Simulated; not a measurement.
A relaxed cell of GeF4 is given with its symmetry left out. It was relaxed at this level from a cell as deposited in COD.

Method: DFT PBE, scalar-relativistic, plane waves, PAW. Cutoff 420 eV, Γ-centred mesh, Gaussian smearing, no spin polarisation.

```cif
data_structure
_symmetry_space_group_name_H-M 'P 1'
_symmetry_Int_Tables_number 1
_cell_length_a 5.0497
_cell_length_b 5.0497
_cell_length_c 5.0497
_cell_angle_alpha 109.471
_cell_angle_beta 109.471
_cell_angle_gamma 109.471
_cell_volume 99.12
loop_
_atom_site_label
_atom_site_type_symbol
_atom_site_fract_x
_atom_site_fract_y
_atom_site_fract_z
_atom_site_occupancy
Ge1 Ge 0.00000 0.00000 0.00000 1
F1 F 0.33939 0.33939 0.33939 1
F2 F 0.66061 0.00000 0.00000 1
F3 F 0.00000 0.00000 0.66061 1
F4 F 0.00000 0.66061 0.00000 1
```

The zero of energy is the elements' standard structures at the same level (F₂ as a molecule); no fitted shifts are applied.

(1) Find its symmetry and describe it.

(2) What is its formation energy per atom?

(3) Is it a metal?

## Answers

(1) I-43m (No. 217). Conventional cell: a = 5.831 Å. Around Ge lie 4 F at 1.71 Å; F has 1 Ge at 1.71 Å.

(2) −2.344 eV/atom. A negative formation energy is needed for stability but isn't enough: competing phases decide.

(3) No, the gap on the 6×6×6 mesh is 5.69 eV.

The last run used a 6×6×6 mesh for its 5-atom cell and Gaussian smearing of 0.02 eV. Weakly bound directions are ill-defined at this level, which has no dispersion term. Kohn–Sham gaps at this level usually fall short of measured ones. Symmetry constrained the relaxation, so the result can be a saddle point.

Wall times with 5 atoms in the input, where recorded: PBE single point, 1.4 s; PBE cell relaxation (3 runs), 8 to 40 s each. They ran on one thread of Arm Neoverse V2. Launch command: `dft run input.yaml --threads 1 --pin off --max-ram 2560MiB --backend cpu --events-out ev --progress --plain --runs-dir out`. Each time covers all that its run computed. The hosts were shared, and the program was a development build.
